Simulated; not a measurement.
The system is TiC.

```
Ti C
1.0
     0.00000    2.16572    2.16572
     2.16572    0.00000    2.16572
     2.16572    2.16572    0.00000
Ti C
1 1
Direct
  0.00000 0.00000 0.00000
  0.50000 0.50000 0.50000
```

The cell is a database's computed one.

Base run:

| Quantity | Value |
| --- | --- |
| Program | unnamed code |
| Functional | BLYP |
| Potentials or basis | all-electron LAPW, scalar-relativistic |
| Cutoff | 312 eV (chosen from the basis error) |
| Basis error allowed | 0.001 eV/atom |
| k mesh | 11 × 11 × 11 |
| Occupations | fermi-dirac, width 0.05 eV |
| Spin | no spin polarisation |

Its results: pressure 8.4 GPa.

Question: The run is repeated on the same cell with these changes: functional from BLYP to r2SCAN. What comes out?

Answer: Pressure -0.7 GPa.

Of two timed runs behind this, the shorter needed 5.3 s of wall time and the longer 12 s, on one thread of AMD EPYC 9R14 (Zen 4) or Intel Xeon Platinum 8259CL (Skylake/Cascade Lake). Shared hosts; development build.
